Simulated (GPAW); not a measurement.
Crystal: Sb.

```
Sb
1.0
     3.16000    0.00000    0.00000
     0.00000    3.16000    0.00000
     0.00000    0.00000    3.16000
Sb
1
Direct
  0.00000 0.00000 0.00000
```

This isn't the form of Sb at room conditions, which is rhombohedral.

- Program: GPAW 26.7.0
- Task: relaxation of cell and atoms
- Functional: PBEsol
- Dispersion: D3(BJ)+ATM
- Potentials or basis: PAW data sets generated in the run's folder for this functional
- Cutoff: 600 eV
- Basis: pw
- k mesh: 8 × 8 × 8
- Occupations: fermi-dirac, width 0.05 eV
- Spin: no spin polarisation

At the start: pressure -6.9 GPa; volume 31.55 Å³/atom.

**Question.** Where does the relaxation end?

**Answer.** Over 4 steps the energy falls by 92.5 meV/atom and the volume is 27.72 Å³/atom (-12.1 %); space group Pm-3m (No. 221, to 0.05 Å).

The path:
| step | energy change (eV) | largest force (eV/Å) | pressure (GPa) | volume (Å³) |
| --- | --- | --- | --- | --- |
| 1 | 0.0000 | 0.0000 | -6.90 | 31.55 |
| 2 | -0.0633 | 0.0000 | -4.35 | 29.77 |
| 3 | -0.0912 | 0.0000 | 0.93 | 27.34 |
| 4 | -0.0925 | 0.0000 | -0.06 | 27.72 |

Final structure:
```xyz
1
Lattice="3.0265 0.0000 0.0000 0.0000 3.0265 0.0000 0.0000 0.0000 3.0265" Properties=species:S:1:pos:R:3 pbc="T T T"
Sb    0.0000    0.0000    0.0000
```

Caveat: the real-space grid changes only in steps as the cell moves; pairwise dispersion overbinds metals, which lowers pressure and volume.

Cost: the GPAW run behind this took 20 s of wall time on one thread of AMD EPYC 9R45 (Zen 5). The host was shared with other jobs.
